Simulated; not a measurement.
**GaAs: stiffness from a series of strains**

```yaml
crystal:
  lattice:
    - [0.00000, 2.82685, 2.82685]
    - [2.82685, 0.00000, 2.82685]
    - [2.82685, 2.82685, 0.00000]
  atoms:
    - { symbol: Ga, position: [0.00000, 0.00000, 0.00000] }
    - { symbol: As, position: [0.75000, 0.75000, 0.75000] }
```

Atom numbers follow the list: Ga1, As2.

The cell is COD entry 9008845, as deposited and not checked against the literature; nothing was relaxed.

Level of theory: DFT, LDA, all-electron LAPW, scalar-relativistic.

Sampling and basis: a Γ-centred 11×11×11 k mesh, Fermi–Dirac smearing of 0.05 eV, basis error target 0.5 meV/atom, no spin polarisation.

The strain is applied along the Cartesian axes of the cell as listed (the other components stay zero). Fractional coordinates are held (clamped ions).

σ is the change of stress from the unstrained cell, whose pressure is -1.85 GPa (positive in compression); in σ tension is positive, so slopes are stress–strain coefficients at that pressure.

Only quantities that a quadratic follows smoothly over the whole series are listed; rougher ones are left out.

```csv
εzz,σzz (GPa),σxx (GPa)
-0.0300,-3.34,-1.51
-0.0200,-2.20,-0.97
-0.0100,-1.09,-0.46
0.0000,0.00,0.00
0.0100,1.06,0.42
0.0300,3.07,1.14
```

(1) Fit the series and read off the stiffness at zero strain.

(2) One run, at εzz = 0.0200, is withheld. Predict its row.

## Answers

(1) Least-squares fits y = p0 + p1 x + p2 x² to the rows give σzz (GPa): p1 = 107, p2 = -150; σxx (GPa): p1 = 44.2, p2 = -210. So C11 = 107 GPa and C12 = 44 GPa, which gives B = (C11 + 2 C12)/3 = 65 GPa.

(2) The fits give 2.08, 0.80; the run gave 2.08, 0.80.

Run times: 7 timed runs behind this (inputs of 2 atoms) took 33 to 46 s of wall time each (median 33 s), on one thread of Arm Neoverse V2 or Intel Xeon 6975P-C (Granite Rapids). Launch command: `dft run input.yaml --threads 1 --pin off --max-ram 3072MiB --backend cpu --events-out ev --progress --plain --runs-dir out`. The hosts were shared, and the program was a development build.
